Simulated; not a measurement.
Which way does TlBr + LiCl ⇌ TlCl + LiBr run?

Plane-wave DFT with scalar-relativistic PAW potentials, cutoff 420 eV, Γ-centred meshes chosen by cell and gap, Gaussian smearing with energies taken to zero width. Every cell was relaxed (cell and atoms) in a run of its own, within the symmetry of its start. Functional: PBE.

Total energies hold large constants for each element; a whole number of eV per atom of each element is taken off below, which cancels in a balanced reaction.

| compound | lowest structure computed | structures tried | V (Å³/atom) | gap on mesh (eV) | E (eV per formula unit, common shift removed) |
| --- | --- | --- | --- | --- | --- |
| TlBr | Fm-3m | 4 | 38.82 | 2.30 | -2.0968 |
| LiCl | P6_3mc | 6 | 20.98 | 5.94 | -3.8856 |
| TlCl | Fm-3m | 4 | 34.79 | 2.55 | -2.7035 |
| LiBr | P6_3mc | 6 | 25.65 | 4.92 | -3.0174 |

Problem. Work out the reaction energy at 0 K.

Solution. ΔE = E(TlCl) + E(LiBr) − E(TlBr) − E(LiCl) = 0.262 eV, or 25 kJ per mole of reaction (65 meV/atom). The left side is lower: Tl takes Br and Li takes Cl. Pauling's electronegativities (Li 0.98, Tl 1.62; Br 2.96, Cl 3.16) would pair Li with Cl, the most ionic bond; the result follows that. All four are computed as solids; where they are solids at ordinary conditions entropy changes little. A lower structure that wasn't tried would shift the value, and mixed crystals may lie lower than either side. This functional puts TlBr lowest in Fm-3m, which isn't its usual phase at room temperature. This functional puts LiCl lowest in P6_3mc, which isn't its usual phase at room temperature. This functional puts TlCl lowest in Fm-3m, which isn't its usual phase at room temperature. This functional puts LiBr lowest in P6_3mc, which isn't its usual phase at room temperature.

Spin-orbit coupling is left out, which matters for the bands of heavy elements. For Tl, Pb and Bi spin-orbit coupling shifts energies too.

Cost: 4 timed runs behind this (PBE cell relaxation; inputs of 2 to 4 atoms) took 2.2 to 10 s of wall time each, on 1 to 4 threads of Intel Xeon Platinum 8559C (Emerald Rapids), where recorded. Launch command of the longest: `dft run input.yaml --threads 1 --pin off --max-ram 1331MiB --backend cpu --events-out ev --progress --plain --runs-dir out`. Some hosts were shared, so the times are rough. The program was a development build.
